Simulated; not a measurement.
MnBr2: the effect of functional

Crystal: MnBr2.

```
Br Mn
1.0
     3.87027    0.00000    0.00000
    -1.93513    3.35175    0.00000
     0.00000    0.00000    6.27146
Br Mn
2 1
Cartesian
  1.9351 1.1173 4.7036
  0.0000 2.2345 1.5679
  0.0000 0.0000 0.0000
```

The cell isn't the ideal one: volume scaled by 1.04.

Alike in all runs:

- Program: an electronic-structure code
- Task: single point
- Potentials or basis: built-in PAW
- k mesh: 8 × 8 × 5
- Occupations: fermi-dirac, width 0.05 eV
- Spin: collinear spin, ferromagnetic start
- Starting moments: [0.0, 0.0, 4.0] μB

Task: One run gave: gap on the mesh 2.66 eV; pressure -1.1 GPa; largest force 0.44 eV/Å. Which functional did it use?
A. LDA
B. r2SCAN
C. PBEsol

Result: B.

| functional | cutoff | gap on the mesh (eV) | pressure (GPa) | largest force (eV/Å) |
| --- | --- | --- | --- | --- |
| LDA | 420 eV (not typed: the program's choice for these potentials) | 1.24 | -4.8 | 0.73 |
| PBEsol | 420 eV (not typed: the program's choice for these potentials) | 1.50 | -2.9 | 0.59 |
| r2SCAN | 500 eV (not typed: the program's choice for these potentials) | 2.66 | -1.1 | 0.44 |

Caveats: odd divisions of the mesh miss points on the zone boundary, where band edges often lie, so the gap on the mesh can be too wide; the cell's inner coordinates are idealised or old, which leaves forces on the atoms; the PAW data sets come from PBE, with cores solved anew for the run's functional, which leaves a small shift of forces and pressure; this functional lacks dispersion, which binds the layers, so the pressure and a relaxed spacing across them are unreliable (some runs); the magnetic or orbital state may not be the lowest (some runs).

A k mesh can miss the band edges.

Wall-clock times with 3 atoms in the input: r2SCAN single point, 6.2 s on 2 threads of AMD EPYC 9R45 (Zen 5); LDA single point, 7.7 s on 2 threads of AMD EPYC 7R43 (Zen 3); PBEsol single point, 7.8 s on 2 threads of AMD EPYC 7R43 (Zen 3). Launch command: `dft run input.yaml --threads 2 --pin off --max-ram 5632MiB --backend cpu --events-out ev --progress --plain --runs-dir out`. This isn't a like-for-like benchmark. The hosts were shared, so the times are rough. The program was a development build.
